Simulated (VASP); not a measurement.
Ba2NF:

```
Ba F N
1.0
     4.10820    0.00000    0.00000
     0.00000    4.10820    0.00000
     0.00000    0.00000    5.59876
Ba F N
2 1 1
Direct
  0.50000 0.50000 0.50000
  0.00000 0.00000 0.00000
  0.50000 0.50000 0.00000
  0.00000 0.00000 0.50000
```

The cell comes from a database or a generator and needn't be the stable form of this composition.

Base run:

* Program: VASP 6.6.1
* Functional: PW91
* Potentials or basis: VASP PAW PBE potentials, release 64 (Ba_sv, F, N)
* Cutoff: 520 eV
* k mesh: 5 × 5 × 4
* Occupations: fermi-dirac, width 0.05 eV
* Spin: no spin polarisation

Its results: pressure -0.2 GPa.

Question: After a change of settings the same cell gave: pressure 2.4 GPa. Which change was it?
A. functional from PW91 to LDA; potentials or basis from VASP PAW PBE potentials, release 64 (Ba_sv, F, N) to VASP PAW LDA potentials, release 64 (Ba_sv, F, N)
B. functional from PW91 to TPSS
C. functional from PW91 to BLYP
D. functional from PW91 to PBEsol

Answer: C.

BLYP binds less tightly than PW91, so the same cell stands under more pressure.

Caveats: the PAW data sets were made with another functional, which shifts forces and pressure a little.

Cost: 11 timed runs behind this (inputs of 4 atoms) took 2 to 8.6 min of wall time each (median 2.2 min), on one MPI rank of AMD EPYC 7R13 (Zen 3). For example: PBE band structure, 2 min; PW91 band structure, 2.2 min; BLYP band structure, 2.5 min; TPSS band structure, 7.3 min. The times give a sense of scale, and aren't a controlled comparison. The hosts were shared with other jobs.
